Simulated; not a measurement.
¹¹⁹Sn Mössbauer parameters in SnS

Cell: an entry of the Crystallography Open Database (COD), its atoms then relaxed with PBE in this cell.

Space group Pnma (No. 62); a = 11.3200, b = 4.0500, c = 4.2420 Å.

```
site  Wyckoff  site symmetry       x       y       z
  Sn       4c            .m.  0.1204  0.2500  0.1080
   S       4c            .m.  0.8517  0.2500  0.4769
```

One atom of each set is listed.

Level of theory: DFT, PBE, plane waves and PAW, scalar-relativistic, 420 eV cutoff, Γ-centred 4×11×10 k-points, Fermi–Dirac smearing 0.02 eV.

Isomer shifts (against SnO₂) follow from the electron density at the nucleus, δ = α(ρ − ρ₀), with α = 0.099 mm s⁻¹ a₀³ and ρ₀ = 183191.44 a₀⁻³ from a line fitted to 8 measured compounds at this level of theory (rms miss 0.12 mm/s). ΔE_Q = ½eQV_zz(1 + η²/3)^½ with Q = -0.132 b for the 23.9 keV state.

Task: Where do the absorption lines lie?

Result: Sn (4 atoms a cell): δ = 3.35, |ΔE_Q| = 0.94 mm/s, a doublet at 2.88 and 3.82 mm/s.

Without spin–orbit coupling (the program notes it for Sn) the gradients can shift by some per cent, and by up to a factor of two, as the program warns. Shifts outside the range of the fitted compounds (-0.5 to 3.2 mm/s for Sn) are extrapolations.

Time and hardware: the run behind this (8 atoms in its input) needed 2.2 min of wall time on one thread of Intel Xeon Platinum 8488C (Sapphire Rapids), with a peak memory of 1.1 GiB. The command was `dft run input.yaml --threads 1 --pin off --max-ram 3072MiB --backend cpu --events-out ev --progress --plain --runs-dir out`. The host was shared, so the time is rough. The program was a development build.
